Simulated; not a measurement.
The following input was run with an electronic-structure code.

```yaml
crystal:
  lattice:
    - [3.0378, -1.4044, 0.0]
    - [3.0378, 1.4044, 0.0]
    - [-1.81353, 0.0, 5.58578]
  atoms:
    - { symbol: Cu, position: [0.5, 0.5, 0.5] }
    - { symbol: Ag, position: [0.0, 0.0, 0.0] }
    - { symbol: O, position: [0.1457, 0.1457, 0.699] }
    - { symbol: O, position: [0.8543, 0.8543, 0.301] }
basis:
  ecutwfc: 420
kpoints:
  mp_grid: { grid: [8, 8, 4] }
hamiltonian:
  xc: pbe
  hubbard: { sites: [{ species: Cu, l: d, u_eff: 4.0 }] }
scf:
  occupations: { method: gaussian, width: 0.1 }
output:
  forces: true
  stress: true
  eigenvalues: true
relax:
  adjacent_minimum: "off"
  f_tol: 0.05
  max_steps: 80
  cell: { stress_tol: 0.5 }
```

It can be run as
```bash
dft run input.yaml --threads 1 --pin off --backend cpu --events-out ev --progress --plain --runs-dir out  # memory cap (--max-ram) not shown
```

These are results of DFT PBE+U, scalar-relativistic, plane waves, PAW, not measurements.

From the run's log, abridged (final results; tables in files aren't shown):

```
SCF 7 converged in 7 iterations: F = -15346.003606 eV  dr2 = 6.17e-10
SCF converged after 7 iterations
Free energy (F): -15346.003606 eV
Harris-Foulkes:  -15346.003606 eV  (|F-HF|=1.58e-9)
Internal energy: -15345.996354 eV  (E = F + TS)
E sigma→0 (E₀):  -15345.999980 eV
Entropy (-TS):   -0.007253 eV (-1.813 meV/atom)
Fermi energy:    10.245558 eV
--- Per-component energies (eV) ---
  E_band       = -817.399663
  E_kinetic    = 1168.622318
  E_local      = -8211.523125  (includes V_loc(G=0)·N_el)
  E_nonlocal   = 564.551643
  E_hartree    = 3568.173327
  E_xc         = -418.435976
  E_vxc        = -533.944039  (∫ρ·V_xc dr)
  E_hubbard    = 0.982132  (on-site DFT+U / exact-exchange correction)
  E_vhub       = -16.683246  (the Hubbard potential's part of the band-sum identity)
  E_paw        = -5875.645173  (= ΣΔE_a)
  E_vpaw       = -924.773961  (= ΣTr[D̂ρ^β])
  E_aug_tail   = 0.005201  (compensation charges beyond the density's cutoff)
  E_ewald      = -6142.726701
  E_smearing   = -0.007253  (= −TS)
--- Forces (eV/Å), atoms counted from 1 ---
  atom   1  Cu     0.00000000     0.00000000     0.00000000
  atom   2  Ag     0.00000000     0.00000000     0.00000000
  atom   3  O     -0.01454627     0.00000000    -0.03010355
  atom   4  O      0.01454627     0.00000000     0.03010355
--- Stress (GPa, compression-positive) ---
        0.423532       0.000000      -0.188219
        0.000000      -0.246978       0.000000
       -0.188218       0.000000      -0.200333
  P = ⅓ Tr σ = -0.0079 GPa (-0.079 kbar)
--- Band table (eV; the first three rows and the last of 78) ---
  k-point 0: bands = ["-102.2124", "-80.4542", "-59.8538", "-59.8310", "-59.0210", "-44.0340", "-43.9301", "-43.8286", "-8.5469", "-7.3801", "2.9326", "4.6137", "4.8850", "5.9355", "5.9972", "6.2210", "6.2318", "6.9289", "7.4652", "7.6027", "7.8628", "8.0305", "8.1540", "8.2817", "9.8008", "11.3989", "11.9022", "15.9427", "17.8164", "22.6597"]
  k-point 1: bands = ["-102.2124", "-80.4540", "-59.8538", "-59.8310", "-59.0210", "-44.0341", "-43.9301", "-43.8286", "-8.4717", "-7.4830", "3.2400", "4.6526", "5.0020", "5.8087", "5.8980", "6.1255", "6.2258", "6.5045", "7.1870", "7.5602", "7.8552", "8.0078", "8.4030", "8.4924", "9.7952", "11.3133", "12.4963", "15.2577", "18.7495", "22.7761"]
  k-point 2: bands = ["-102.2124", "-80.4539", "-59.8538", "-59.8310", "-59.0210", "-44.0341", "-43.9301", "-43.8286", "-8.3780", "-7.6039", "3.6692", "4.6947", "5.3088", "5.3184", "5.6064", "6.1083", "6.2314", "6.3518", "6.9474", "7.4546", "7.8415", "7.8509", "8.7811", "8.9156", "9.4974", "11.2180", "13.5747", "14.2037", "20.2517", "21.4385"]
  k-point 77: bands = ["-102.2128", "-80.4534", "-59.8539", "-59.8310", "-59.0220", "-44.0388", "-43.9315", "-43.8339", "-8.2510", "-7.4104", "3.4329", "4.5405", "4.6584", "4.9038", "5.6911", "6.3366", "6.3570", "6.4025", "6.9618", "7.5974", "7.9878", "8.2064", "8.5231", "8.7920", "9.9632", "11.1201", "14.7443", "15.6459", "17.0142", "18.9868"]
Occupation matrices written to <dir>
--- Relaxed structure (5 steps of the walk, 5 accepted, 2 SCFs on fresh bases) ---
  F+E_penalty+E_count = -15346.00360646 eV   max|allowed force component| = 3.010e-2 eV/Å   (the final SCF, on the basis selected at the relaxed cell)
  cell:  # Å, volume = 51.1772 Å³
    - [3.22629029, -1.42284600, -0.01957251]
    - [3.22629029, 1.42284600, -0.01957251]
    - [-1.96204555, 0.0, 5.58613926]
  atoms:
    - { symbol: Cu, position: [0.5, 0.5, 0.5] }
    - { symbol: Ag, position: [0.0, 0.0, 0.0] }
    - { symbol: O, position: [0.12750890, 0.12750890, 0.71287846] }
    - { symbol: O, position: [0.87249109, 0.87249109, 0.28712153] }
```

The relaxation met its thresholds.

The k mesh is coarse. Spin polarisation was left out, and a magnetic state may lie lower.

Cost: the PBE+U cell relaxation behind this (4 atoms in its input) needed 36 s of wall time on one thread (processor not recorded). The program was a development build.
